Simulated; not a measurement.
YZn: strain and displacement

```xyz
2
Lattice="3.5624 0.0000 0.0000 0.0000 3.5624 0.0000 0.0000 0.0000 3.5624" Properties=species:S:1:pos:R:3 pbc="T T T"
Y     0.0000    0.0000    0.0000
Zn    1.7812    1.7812    1.7812
```

Atoms are numbered in the order listed.

Structure from Materials Project entry mp-2516 (possibly hypothetical), not relaxed further.

Spin polarisation is left out, and whether a magnetic state lies lower isn't shown here.

Method: DFT, PBEsol, all-electron PAW with datasets made for the crystal, scalar-relativistic.

Numerical set-up: a Γ-centred 10×10×10 k mesh, Fermi–Dirac smearing of 0.05 eV, cutoff 240 eV (chosen by the program for this cell), no spin polarisation.

The unchanged cell is at -2.16 GPa, so energy changes include a term −P ΔV where the volume moves.

In a metal, stresses and small energies carry noise from the k mesh.

x, y and z are the Cartesian axes of the cell as listed; fractional coordinates follow a strain, and an engineering shear is twice the off-diagonal strain component.

(1) With this change (z strained by +4 % at fixed volume), what becomes of the energy and stress?

(2) With this change (x and y strained by -4 %, z held), what becomes of the energy and stress?

(3) With this change (atom 2 (Zn) moved by (0.0000, 0.0000, 0.1200) Å), what becomes of the energy and stress and forces?

(4) What force constant does this one finite step give for Zn2 along its displacement (all its periodic images move with it)?

## Answers

(1) Energy change +6 meV/atom; stress change (xx, yy, zz, yz, xz, xy) 0.65, 0.65, -1.45, 0.00, 0.00, 0.00 GPa, compression positive.

(2) Energy change +7 meV/atom; stress change (xx, yy, zz, yz, xz, xy) 6.00, 6.00, 4.55, 0.00, 0.00, 0.00 GPa, compression positive.

(3) Energy change +9 meV/atom; stress change (xx, yy, zz, yz, xz, xy) 0.26, 0.26, 0.17, 0.00, 0.00, 0.00 GPa, compression positive; change of the force on Zn2 (0.000, 0.000, -0.316) eV/Å.

(4) k = −ΔF·u/|u|² = 2.64 eV/Å², so the force pulls the atom back.

Cost: 4 timed runs behind this (inputs of 2 atoms) needed 21 to 46 s of wall time each, on one thread of Arm Neoverse N1. Launch command: `dft run input.yaml --threads 1 --pin off --max-ram 2048MiB --backend cpu --events-out ev --progress --plain --runs-dir out`. The hosts were shared, and the program was a development build.
